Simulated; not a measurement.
**HfGe2: one candidate structure**

Aim: relax HfGe2 from this start, structure reported for this formula (Cmcm, No. 63), and see where it ends.

Program: an electronic-structure code. Level of theory: DFT PBE, scalar-relativistic, plane waves, PAW. These are calculated values, not measurements.

### 1 Starting point

It takes space group Cmcm (No. 63, orthorhombic). Conventional cell: a = 3.815 Å, b = 15.004 Å, c = 3.780 Å, α = 90.00°, β = 90.00°, γ = 90.00°. Around Hf (site symmetry m2m) lie 10 Ge at 2.78 to 3.13 Å. Ge (site symmetry m2m) is surrounded by 4 Ge at 2.69 Å and 4 Hf at 2.87 to 2.88 Å. Ge (site symmetry m2m) has 2 Ge at 2.59 Å and 4 Hf at 2.78 Å as nearest neighbours.

Coordinates:

```
Hf Ge
1.0
     1.90770   -7.50200    0.00000
     1.90770    7.50200    0.00000
     0.00000    0.00000    3.77980
Hf Ge
2 4
Direct
  0.89400 0.10600 0.75000
  0.10600 0.89400 0.25000
  0.25000 0.75000 0.75000
  0.75000 0.25000 0.25000
  0.55900 0.44100 0.75000
  0.44100 0.55900 0.25000
```

### 2 Quick check of gap, pressure and forces

Contents of input.yaml:

```yaml
crystal:
  lattice:
    - [1.9077, -7.502, 0.0]
    - [1.9077, 7.502, 0.0]
    - [0.0, 0.0, 3.7798]
  atoms:
    - { symbol: Hf, position: [0.894, 0.106, 0.75] }
    - { symbol: Hf, position: [0.106, 0.894, 0.25] }
    - { symbol: Ge, position: [0.25, 0.75, 0.75] }
    - { symbol: Ge, position: [0.75, 0.25, 0.25] }
    - { symbol: Ge, position: [0.559, 0.441, 0.75] }
    - { symbol: Ge, position: [0.441, 0.559, 0.25] }
basis:
  ecutwfc: 420
kpoints:
  mp_grid: { grid: [6, 6, 6] }
hamiltonian:
  xc: pbe
scf:
  occupations: { method: gaussian, width: 0.1 }
  lower_state_search: "off"
output:
  forces: true
  stress: true
  eigenvalues: true
```

The run is started by

```bash
$ dft run input.yaml --threads 1 --pin off --max-ram 2560MiB --backend cpu --events-out ev --progress --plain --runs-dir out
```

The log of the run, cut to the lines that bear on the results:

```text
[...]
SCF converged after 8 iterations
Free energy (F): -48625.453198 eV
[...]
E sigma→0 (E₀):  -48625.450251 eV
Entropy (-TS):   -0.005895 eV (-0.983 meV/atom)
Fermi energy:    16.495187 eV
[...]
--- Forces (eV/Å), atoms counted from 1 ---
  atom   1  Hf     0.00000000    -0.13131699    -0.00000000
  atom   2  Hf     0.00000000     0.13131699     0.00000000
  atom   3  Ge     0.00000000     0.03692264     0.00000000
  atom   4  Ge     0.00000000    -0.03692264    -0.00000000
  atom   5  Ge     0.00000000    -0.22715396    -0.00000000
  atom   6  Ge     0.00000000     0.22715396     0.00000000
[...]
--- Stress (GPa, compression-positive) ---
        1.323720       0.000000       0.000000
        0.000000       0.638323       0.000000
        0.000000       0.000000       0.588077
  P = ⅓ Tr σ = 0.8500 GPa (8.500 kbar)
--- Band table (eV; the first three rows and the last of 52) ---
[...]
```

Run time: 26 s. Hardware: 1 thread of AMD EPYC 7R43 (Zen 3), shared host; peak memory 0.61 GiB.

The probe gives pressure 0.9 GPa, largest force 0.23 eV/Å, gap on this mesh none (metal). The gap decides the next run's mesh: 10×10×10 points.

### 3 The relaxation

Edit input.yaml of step 2 so:

```diff
@@ -15,3 +15,3 @@
 kpoints:
-  mp_grid: { grid: [6, 6, 6] }
+  mp_grid: { grid: [10, 10, 10] }
 hamiltonian:
@@ -20,3 +20,2 @@
   occupations: { method: gaussian, width: 0.1 }
-  lower_state_search: "off"
 output:
@@ -25 +24,6 @@
   eigenvalues: true
+relax:
+  adjacent_minimum: "off"
+  f_tol: 0.01
+  max_steps: 80
+  cell: { stress_tol: 0.05 }
```

The run is started by

```bash
$ dft run input.yaml --threads 1 --pin off --max-ram 2560MiB --backend cpu --events-out ev --progress --plain --runs-dir out
```

The log of the run:

```text
Warning: RAYON_NUM_THREADS=1 ignored (pool sized by the plan → 1); use --threads N
basis.fft_grid_basis auto: the FFT boxes are laid along the combinations [[1, 1, 0], [0, 1, 0], [0, 0, 1]] of the cell's own vectors, 3.815, 7.741 and 3.780 Å long. The dense box has 27×54×27 points. Along the cell's own vectors, as sized, it would have 54×54×27, 2.00 times as many. Of the 8 symmetry operations that the crystal satisfies within crystal.symmetry.tolerance (time reversal apart; of a slab, those that keep its plane) the dense box along the cell's own vectors carries 8, and the one as laid loses 4 of those. basis.fft_grid_basis: typed keeps the cell's own vectors: state it where this run's energies or levels are differenced outside the engine with another run's, or held beside a run that keeps those vectors.
Engine: dft, x86_64-unknown-linux-gnu
Pseudopotentials: kind: paw
Pseudopotential: Hf, paw, valence charge 26, recommended cutoff 420 eV (normal), Hf.paw
Pseudopotential: Ge, paw, valence charge 14, recommended cutoff 420 eV (normal), Ge.paw
Functional definition: PBE
  parameter kappa = 0.804
  parameter beta = 0.06672455060314922
  exchange = pbe_x(kappa = kappa, mu = beta*pi^2/3)
  correlation = pbe_c(beta = beta)
Crystal: 6 atoms, lattice volume = 108.190 Å³
Basis set: ecut = 420 eV, 2095 PW (Γ), FFT grids on a1+a2, a2, a3, exchange–correlation on 54×108×54 points (8 copies of the dense FFT grid, shifted against one another)
Bands: 65, of which v1, the nominal top of the filled ones, is band 54 counted from 1 (53 counted from 0)
Symmetry: 8 space group operations
Space group: Cmcm (ITA 63), of the structure as read, at distance tolerance 4.8e-5 Å
k-points: 186 of 1000
Non-local potential: Hf, projectors of the file, l = 0: 3, l = 1: 2, l = 2: 2, l = 3: 3
Non-local potential: Ge, projectors of the file, l = 0: 2, l = 1: 2, l = 2: 3, l = 3: 1
PAW form: soft (Blöchl's): semilocal exchange-correlation on the pseudo side does not see the compensation charge
PAW one-centre angular grid: Hf, 590 points (default); XC on 64 Gauss nodes
PAW one-centre angular grid: Ge, 590 points (default); XC on 64 Gauss nodes
Initial density: superposition of atomic densities (neutral atoms: chi_scale 0, normalization atom), corrected by the library's trained network
Initial wavefunctions: pseudopotential atomic-orbital guess
Functional: x = pbe(κ = 0.804, μ = 0.2195149727645171), c = pbe(β = 0.06672455060314922)
SCF iter   1: F=—  HF=-48625.451261 eV  |F-HF|=—  |Δ(HF+E_count)|=         —  Δρ=2.63e-3  dr2=1.57e-2  ethr=1.77e-3  ⟨swp⟩=5.7  Hψ=37316  notcnv=0  defer=24
preconditioner: auto → Kerker (q_TF=auto, 2.727 Å⁻¹)  [metal: Δε(μ)=0.013 eV  Ē_g=20.498 eV  σ=0.100 eV  W_gap=0.07  n_scr=44 (ndim 8)  ℏωp=36.4 eV  f_vac=0.000  D(μ)=1.78/eV (n_scr^D=10)]
SCF iter   2: F=—  HF=-48625.451945 eV  |F-HF|=—  |Δ(HF+E_count)|=   6.84e-4  Δρ=1.58e-3  dr2=6.55e-3  ethr=1.45e-5  ⟨swp⟩=2.0  Hψ=15872  notcnv=0  defer=24
SCF iter   3: F=—  HF=-48625.452211 eV  |F-HF|=—  |Δ(HF+E_count)|=   2.66e-4  Δρ=4.00e-4  dr2=6.20e-4  ethr=6.06e-6  ⟨swp⟩=2.0  Hψ=16275  notcnv=0  defer=24
SCF iter   4: F=—  HF=-48625.451944 eV  |F-HF|=—  |Δ(HF+E_count)|=   2.67e-4  Δρ=2.65e-4  dr2=2.30e-4  ethr=5.74e-7  ⟨swp⟩=2.0  Hψ=21497  notcnv=0  defer=24
SCF iter   5: F=—  HF=-48625.451911 eV  |F-HF|=—  |Δ(HF+E_count)|=   3.34e-5  Δρ=9.32e-5  dr2=1.78e-5  ethr=2.13e-7  ⟨swp⟩=2.9  Hψ=20190  notcnv=0  defer=24
SCF iter   6: F=—  HF=-48625.451909 eV  |F-HF|=—  |Δ(HF+E_count)|=   1.96e-6  Δρ=3.81e-5  dr2=3.43e-6  ethr=1.65e-8  ⟨swp⟩=2.0  Hψ=20007  notcnv=0  defer=24
SCF iter   7: F=—  HF=-48625.451909 eV  |F-HF|=—  |Δ(HF+E_count)|=   2.24e-7  Δρ=2.67e-5  dr2=1.36e-6  ethr=3.18e-9  ⟨swp⟩=2.0  Hψ=21346  notcnv=0  defer=24
SCF iter   8: F=-48625.451909 eV  HF=-48625.451909 eV  |F-HF|=1.72e-8  |Δ(HF+E_count)|=   8.94e-8  Δρ=7.35e-6  dr2=7.52e-8  ethr=9.26e-11  ⟨swp⟩=6.7  Hψ=52211  notcnv=0
SCF 1 converged in 8 iterations: F = -48625.451909 eV  dr2 = 7.52e-8
relax step   1: F+E_penalty+E_count = -48625.45190873 eV  Δ(F+E_penalty+E_count) = +0.000e0 eV  max|allowed force component| = 2.347e-1 eV/Å  Δτ_max = 0.0000 Å  P = +0.893 GPa  Ω = 108.190 Å³  (8 SCF iters, dr2 threshold 1.00e-7 eV, accepted)
Crystal: 6 atoms, lattice volume = 109.343 Å³
Basis set: ecut = 420 eV, 2115 PW (Γ), FFT grids on a1+a2, a2, a3, exchange–correlation on 54×108×54 points (8 copies of the dense FFT grid, shifted against one another)
Initial density: handed on by an earlier stage of this run
Initial wavefunctions: those handed on with the density
iter 1 solved again at ethr=7.45e-5 eV; its pass at ethr=3.10e-3 eV (dr2=8.04e-2 eV) is discarded
SCF iter   1: F=—  HF=-48625.471185 eV  |F-HF|=—  |Δ(HF+E_count)|=         —  Δρ=3.73e-3  dr2=8.13e-2  ethr=7.45e-5  ⟨swp⟩=1.1  Hψ=49703  notcnv=0
preconditioner: auto → Kerker (q_TF=auto, 2.723 Å⁻¹)  [metal: Δε(μ)=0.015 eV  Ē_g=20.458 eV  σ=0.100 eV  W_gap=0.08  n_scr=44 (ndim 8)  ℏωp=36.2 eV  f_vac=0.000  D(μ)=1.52/eV (n_scr^D=2)]
SCF iter   2: F=—  HF=-48625.464369 eV  |F-HF|=—  |Δ(HF+E_count)|=   6.82e-3  Δρ=2.37e-3  dr2=4.22e-2  ethr=7.45e-5  ⟨swp⟩=1.0  Hψ=12090  notcnv=0
SCF iter   3: F=—  HF=-48625.457422 eV  |F-HF|=—  |Δ(HF+E_count)|=   6.95e-3  Δρ=7.21e-4  dr2=1.34e-3  ethr=3.91e-5  ⟨swp⟩=2.0  Hψ=15360  notcnv=0
SCF iter   4: F=—  HF=-48625.457181 eV  |F-HF|=—  |Δ(HF+E_count)|=   2.41e-4  Δρ=3.60e-4  dr2=1.77e-4  ethr=1.24e-6  ⟨swp⟩=2.0  Hψ=20658  notcnv=0
SCF iter   5: F=—  HF=-48625.457125 eV  |F-HF|=—  |Δ(HF+E_count)|=   5.58e-5  Δρ=1.26e-4  dr2=2.22e-5  ethr=1.64e-7  ⟨swp⟩=2.0  Hψ=20615  notcnv=0
SCF iter   6: F=—  HF=-48625.457129 eV  |F-HF|=—  |Δ(HF+E_count)|=   4.27e-6  Δρ=6.20e-5  dr2=5.45e-6  ethr=2.05e-8  ⟨swp⟩=2.0  Hψ=22150  notcnv=0
SCF iter   7: F=—  HF=-48625.457124 eV  |F-HF|=—  |Δ(HF+E_count)|=   5.60e-6  Δρ=2.51e-5  dr2=8.60e-7  ethr=5.05e-9  ⟨swp⟩=2.0  Hψ=22149  notcnv=0
SCF iter   8: F=-48625.457124 eV  HF=-48625.457124 eV  |F-HF|=1.40e-8  |Δ(HF+E_count)|=   1.62e-8  Δρ=9.97e-6  dr2=1.44e-7  ethr=5.56e-10  ⟨swp⟩=5.3  Hψ=49088  notcnv=0
SCF 2 converged in 8 iterations: F = -48625.457124 eV  dr2 = 1.44e-7
relax step   2: F+E_penalty+E_count = -48625.45712385 eV  Δ(F+E_penalty+E_count) = -5.215e-3 eV  max|allowed force component| = 1.913e-1 eV/Å  Δτ_max = 0.0336 Å  P = -0.442 GPa  Ω = 109.343 Å³  energy of the carried Pulay correction = -2.814e-4 eV  (8 SCF iters, dr2 threshold 6.00e-7 eV, accepted)
Crystal: 6 atoms, lattice volume = 109.050 Å³
Basis set: ecut = 420 eV, 2119 PW (Γ), FFT grids on a1+a2, a2, a3, exchange–correlation on 54×108×54 points (8 copies of the dense FFT grid, shifted against one another)
iter 1 solved again at ethr=1.80e-5 eV; its pass at ethr=3.10e-3 eV (dr2=1.94e-2 eV) is discarded
SCF iter   1: F=—  HF=-48625.465823 eV  |F-HF|=—  |Δ(HF+E_count)|=         —  Δρ=2.04e-3  dr2=1.92e-2  ethr=1.80e-5  ⟨swp⟩=1.5  Hψ=40187  notcnv=0
preconditioner: auto → Kerker (q_TF=auto, 2.724 Å⁻¹)  [metal: Δε(μ)=0.008 eV  Ē_g=20.465 eV  σ=0.100 eV  W_gap=0.05  n_scr=44 (ndim 8)  ℏωp=36.3 eV  f_vac=0.000  D(μ)=1.86/eV (n_scr^D=10)]
SCF iter   2: F=—  HF=-48625.464123 eV  |F-HF|=—  |Δ(HF+E_count)|=   1.70e-3  Δρ=1.27e-3  dr2=1.01e-2  ethr=1.78e-5  ⟨swp⟩=1.0  Hψ=12090  notcnv=0
SCF iter   3: F=—  HF=-48625.462480 eV  |F-HF|=—  |Δ(HF+E_count)|=   1.64e-3  Δρ=4.28e-4  dr2=4.19e-4  ethr=9.31e-6  ⟨swp⟩=2.0  Hψ=13449  notcnv=0
SCF iter   4: F=—  HF=-48625.462303 eV  |F-HF|=—  |Δ(HF+E_count)|=   1.77e-4  Δρ=2.78e-4  dr2=1.41e-4  ethr=3.88e-7  ⟨swp⟩=2.0  Hψ=22148  notcnv=0
SCF iter   5: F=—  HF=-48625.462271 eV  |F-HF|=—  |Δ(HF+E_count)|=   3.17e-5  Δρ=1.03e-4  dr2=1.66e-5  ethr=1.31e-7  ⟨swp⟩=2.0  Hψ=16910  notcnv=0
SCF iter   6: F=—  HF=-48625.462268 eV  |F-HF|=—  |Δ(HF+E_count)|=   3.26e-6  Δρ=4.44e-5  dr2=3.21e-6  ethr=1.54e-8  ⟨swp⟩=2.0  Hψ=20314  notcnv=0
SCF iter   7: F=-48625.462268 eV  HF=-48625.462268 eV  |F-HF|=1.29e-7  |Δ(HF+E_count)|=   2.17e-7  Δρ=1.52e-5  dr2=3.08e-7  ethr=5.56e-10  ⟨swp⟩=2.5  Hψ=46177  notcnv=0
SCF 3 converged in 7 iterations: F = -48625.462268 eV  dr2 = 3.08e-7
relax step   3: F+E_penalty+E_count = -48625.46226758 eV  Δ(F+E_penalty+E_count) = -5.144e-3 eV  max|allowed force component| = 5.009e-2 eV/Å  Δτ_max = 0.0196 Å  P = -0.138 GPa  Ω = 109.050 Å³  energy of the carried Pulay correction = -2.103e-4 eV  (7 SCF iters, dr2 threshold 6.00e-7 eV, accepted)
[... 12 lines left out ...]
relax step   4: F+E_penalty+E_count = -48625.46287733 eV  Δ(F+E_penalty+E_count) = -6.098e-4 eV  max|allowed force component| = 8.919e-4 eV/Å  Δτ_max = 0.0050 Å  P = +0.043 GPa  Ω = 108.858 Å³  energy of the carried Pulay correction = -1.634e-4 eV  (7 SCF iters, dr2 threshold 1.75e-7 eV, accepted)
[... 11 lines left out ...]
relax step   5: F+E_penalty+E_count = -48625.46288154 eV  Δ(F+E_penalty+E_count) = -4.204e-6 eV  max|allowed force component| = 1.648e-3 eV/Å  Δτ_max = 0.0009 Å  P = -0.012 GPa  Ω = 108.922 Å³  energy of the carried Pulay correction = -1.790e-4 eV  (6 SCF iters, dr2 threshold 1.99e-8 eV, accepted)
Initial wavefunctions: pseudopotential atomic-orbital guess (no wavefunctions were taken with the density)
iter 1 solved again at ethr=1.38e-8 eV; its pass at ethr=3.10e-3 eV (dr2=1.49e-5 eV) is discarded
SCF iter   1: F=—  HF=-48625.462345 eV  |F-HF|=—  |Δ(HF+E_count)|=         —  Δρ=4.09e-4  dr2=3.78e-6  ethr=1.38e-8  ⟨swp⟩=3.1  Hψ=70934  notcnv=0
preconditioner: auto → Kerker (q_TF=auto, 2.724 Å⁻¹)  [metal: Δε(μ)=0.006 eV  Ē_g=20.470 eV  σ=0.100 eV  W_gap=0.03  n_scr=44 (ndim 8)  ℏωp=36.3 eV  f_vac=0.000  D(μ)=1.78/eV (n_scr^D=10)]
SCF iter   2: F=—  HF=-48625.462868 eV  |F-HF|=—  |Δ(HF+E_count)|=   5.23e-4  Δρ=2.08e-4  dr2=9.85e-7  ethr=3.50e-9  ⟨swp⟩=1.0  Hψ=12090  notcnv=0
SCF iter   3: F=—  HF=-48625.463047 eV  |F-HF|=—  |Δ(HF+E_count)|=   1.79e-4  Δρ=5.43e-6  dr2=1.62e-8  ethr=9.12e-10  ⟨swp⟩=2.0  Hψ=14580  notcnv=0
SCF iter   4: F=—  HF=-48625.463047 eV  |F-HF|=—  |Δ(HF+E_count)|=   2.73e-8  Δρ=8.06e-7  dr2=1.60e-9  ethr=1.50e-11  ⟨swp⟩=2.6  Hψ=22756  notcnv=0
SCF iter   5: F=—  HF=-48625.463047 eV  |F-HF|=—  |Δ(HF+E_count)|=  7.28e-11  Δρ=4.65e-7  dr2=6.30e-10  ethr=1.48e-12  ⟨swp⟩=2.0  Hψ=20791  notcnv=0
SCF iter   6: F=—  HF=-48625.463047 eV  |F-HF|=—  |Δ(HF+E_count)|=  3.64e-11  Δρ=1.75e-7  dr2=9.91e-11  ethr=1.00e-12  ⟨swp⟩=1.4  Hψ=13060  notcnv=0
SCF iter   7: F=-48625.463047 eV  HF=-48625.463047 eV  |F-HF|=7.28e-12  |Δ(HF+E_count)|=  7.28e-12  Δρ=8.05e-8  dr2=8.96e-12  ethr=1.00e-12  ⟨swp⟩=4.0  Hψ=40053  notcnv=0
SCF 6 converged in 7 iterations: F = -48625.463047 eV  dr2 = 8.96e-12
relax step   6: F+E_penalty+E_count = -48625.46304729 eV  Δ(F+E_penalty+E_count) = -1.658e-4 eV  max|allowed force component| = 1.550e-3 eV/Å  Δτ_max = 0.0000 Å  P = -0.013 GPa  Ω = 108.922 Å³  stress off target by 2.31e-2 GPa  SCF on the basis re-selected at this cell (its energy is not comparable with the rows above)  (7 SCF iters)
basis re-selected at this cell: Δ(F+E_penalty+E_count) = -1.658e-4 eV, ΔP = -0.000 GPa vs the last step (what re-selecting the basis moved, of the pressure what is left beyond the Pulay correction that the steps carried, after the strain that the cell walked since its last selection, with what the two solves' SCF thresholds leave and, on support functions, any second-order correction that the steps lacked; it is no measure of the basis error at this ecutwfc). This SCF's stress stands 2.31e-2 GPa from its target on what of the cell is left free (relax.cell.stress_tol is 5.00e-2 GPa) and its largest allowed force component is 1.55e-3 eV/Å (relax.f_tol is 1.00e-2 eV/Å): within both
SCF converged after 7 iterations
Free energy (F): -48625.463047 eV
Harris-Foulkes:  -48625.463047 eV  (|F-HF|=7.28e-12)
Internal energy: -48625.454161 eV  (E = F + TS)
E sigma→0 (E₀):  -48625.458604 eV
Entropy (-TS):   -0.008887 eV (-1.481 meV/atom)
Fermi energy:    16.363246 eV
--- Per-component energies (eV) ---
  E_band       = -312.644521
  E_kinetic    = 1294.325366
  E_local      = -18804.750948  (includes V_loc(G=0)·N_el)
  E_nonlocal   = -817.821892
  E_hartree    = 8602.451817
  E_xc         = -904.675316
  E_vxc        = -794.475863  (∫ρ·V_xc dr)
  E_paw        = -21929.567708  (= ΣΔE_a)
  E_vpaw       = 1605.173734  (= ΣTr[D̂ρ^β])
  E_aug_tail   = 0.001335  (compensation charges beyond the density's cutoff)
  E_ewald      = -16065.416815
  E_smearing   = -0.008887  (= −TS)
  E_closure    = 0.000000  (closes the sum)
  Σ components = -48625.463047   (vs F -48625.463047, Δ=0.00e0)
--- Forces (eV/Å), atoms counted from 1 ---
  atom   1  Hf     0.00000000     0.00154962    -0.00000000
  atom   2  Hf    -0.00000000    -0.00154962     0.00000000
  atom   3  Ge     0.00000000    -0.00015703    -0.00000000
  atom   4  Ge    -0.00000000     0.00015703     0.00000000
  atom   5  Ge    -0.00000000    -0.00108887     0.00000000
  atom   6  Ge     0.00000000     0.00108887    -0.00000000
  max |Σ_I F_I| component: 7.37e-18 eV/Å
--- Stress (GPa, compression-positive) ---
       -0.004817      -0.000000       0.000000
       -0.000000      -0.023141       0.000000
        0.000000       0.000000      -0.010621
  P = ⅓ Tr σ = -0.0129 GPa (-0.129 kbar)
--- Band table (eV; the first three rows and the last of 186) ---
  k-point 0: bands = ["-46.1139", "-46.1112", "-14.8445", "-14.8053", "-14.7951", "-14.7706", "-14.7652", "-14.7507", "-8.5063", "-8.4619", "-8.4609", "-8.3897", "-8.3874", "-8.3729", "-8.3611", "-8.3415", "-8.3287", "-8.3116", "-8.3023", "-8.2829", "-8.2758", "-8.2633", "-8.2602", "-8.2093", "-8.1896", "-8.1889", "-8.1482", "-8.1265", "3.4851", "3.8850", "3.8866", "3.8899", "3.8909", "3.8928", "3.8929", "3.8962", "3.8973", "3.8982", "3.8997", "3.9013", "3.9033", "3.9072", "3.9089", "5.3830", "7.3650", "11.9382", "13.3748", "13.4631", "13.5082", "13.5810", "14.1614", "14.2597", "14.2635", "16.1187", "17.8030", "18.0424", "18.1298", "18.2674", "18.3752", "18.3854", "18.6005", "18.8148", "20.0164", "20.2548", "20.3131"]
  k-point 1: bands = ["-46.1137", "-46.1111", "-14.8426", "-14.8048", "-14.7952", "-14.7814", "-14.7629", "-14.7583", "-8.5032", "-8.4586", "-8.4534", "-8.3901", "-8.3894", "-8.3683", "-8.3609", "-8.3405", "-8.3335", "-8.3100", "-8.3001", "-8.2825", "-8.2720", "-8.2614", "-8.2590", "-8.2126", "-8.1916", "-8.1907", "-8.1509", "-8.1354", "3.5965", "3.8863", "3.8871", "3.8900", "3.8910", "3.8928", "3.8930", "3.8954", "3.8980", "3.8990", "3.8990", "3.9025", "3.9032", "3.9068", "3.9085", "5.4719", "7.4753", "11.2673", "12.5617", "13.5453", "13.5729", "13.9484", "14.1588", "14.2250", "14.6315", "16.5838", "16.9868", "17.5505", "17.6662", "18.0124", "18.4447", "18.9614", "19.1847", "19.2714", "20.1685", "20.4108", "20.6760"]
  k-point 2: bands = ["-46.1131", "-46.1109", "-14.8384", "-14.8035", "-14.8032", "-14.7954", "-14.7770", "-14.7640", "-8.4940", "-8.4493", "-8.4313", "-8.3955", "-8.3905", "-8.3624", "-8.3550", "-8.3459", "-8.3358", "-8.3065", "-8.2954", "-8.2817", "-8.2618", "-8.2561", "-8.2548", "-8.2222", "-8.1973", "-8.1959", "-8.1608", "-8.1586", "3.8486", "3.8852", "3.8897", "3.8911", "3.8918", "3.8926", "3.8944", "3.8973", "3.8994", "3.9001", "3.9012", "3.9033", "3.9036", "3.9060", "3.9838", "5.7378", "7.7680", "10.0472", "11.3620", "13.5733", "13.7645", "14.1183", "14.1344", "14.2885", "15.1956", "16.1590", "16.9467", "17.3300", "17.3462", "17.4288", "18.6242", "19.3903", "19.5045", "19.8036", "20.3806", "20.8205", "21.3303"]
  k-point 185: bands = ["-46.1109", "-46.1109", "-14.8563", "-14.8563", "-14.7980", "-14.7980", "-14.7834", "-14.7834", "-8.4400", "-8.4400", "-8.4010", "-8.4010", "-8.3802", "-8.3802", "-8.3091", "-8.3091", "-8.3002", "-8.3002", "-8.2854", "-8.2854", "-8.2825", "-8.2825", "-8.2277", "-8.2277", "-8.2260", "-8.2260", "-8.2059", "-8.2059", "3.8805", "3.8805", "3.8874", "3.8874", "3.8920", "3.8920", "3.8944", "3.8944", "3.9023", "3.9023", "3.9031", "3.9031", "3.9073", "3.9073", "6.5433", "6.5433", "6.8961", "6.8961", "12.1546", "12.1546", "13.2779", "13.2779", "14.1090", "14.1090", "15.7694", "15.7694", "16.1827", "16.1827", "18.7558", "18.7558", "19.0362", "19.0362", "19.7698", "19.7698", "20.3590", "20.3590", "22.2489"]
--- Relaxed structure (5 steps of the walk, 5 accepted, 1 SCFs on fresh bases) ---
  F+E_penalty+E_count = -48625.46304729 eV   max|allowed force component| = 1.550e-3 eV/Å   (the final SCF, on the basis selected at the relaxed cell)
  cell:  # Å, volume = 108.9217 Å³
    - [1.917888654092108, -7.489212974120813, -5.923195533606376e-19]
    - [1.917888654092108, 7.489212974120813, 5.923195533606376e-19]
    - [-7.638662559859063e-35, 2.984336773917006e-19, 3.79161870522173]
  atoms:
    - { symbol: Hf, position: [0.8951779238005361, 0.10482207619946393, 0.7500000000000001] }
    - { symbol: Hf, position: [0.10482207619946393, 0.8951779238005361, 0.25] }
    - { symbol: Ge, position: [0.2502300807012784, 0.7497699192987216, 0.7500000000000001] }
    - { symbol: Ge, position: [0.7497699192987216, 0.2502300807012784, 0.25] }
    - { symbol: Ge, position: [0.5611202070498575, 0.4388797929501427, 0.7500000000000001] }
    - { symbol: Ge, position: [0.4388797929501427, 0.5611202070498575, 0.25] }
```

Wall time 10 min (1 thread of AMD EPYC 7R43 (Zen 3), shared host); peak memory 1.1 GiB.

Step by step:

| step | E - E(step 1) (eV/cell) | largest force component (eV/Å) | pressure (GPa) | volume (Å³) |
| --- | --- | --- | --- | --- |
| 1 | 0.0000 | 0.2347 | 0.89 | 108.19 |
| 2 | -0.0052 | 0.1913 | -0.44 | 109.34 |
| 3 | -0.0104 | 0.0501 | -0.14 | 109.05 |
| 4 | -0.0110 | 0.0009 | 0.04 | 108.86 |
| 5 | -0.0110 | 0.0016 | -0.01 | 108.92 |
| 6 | -0.0111 | 0.0015 | -0.01 | 108.92 |

Step 1 is the start. Step 6 repeats the geometry before it on a plane-wave basis chosen anew for that cell, so its energy need not be comparable with the rows above.

Lengths and angles in the start's conventional setting:

|  | before | after | change |
| --- | --- | --- | --- |
| a (Å) | 3.815 | 3.836 | +0.5 % |
| b (Å) | 15.004 | 14.978 | -0.2 % |
| c (Å) | 3.780 | 3.792 | +0.3 % |
| volume (Å³/atom) | 18.03 | 18.15 | +0.7 % |
| shortest distance (Å) | 2.590 | 2.636 | +1.8 % |
| space group (0.01 Å) | Cmcm | Cmcm | same |

Forces and stress were held to the start's 8 operations: a distortion of lower symmetry was not tested.

(Part 1 of 2 ends here.)
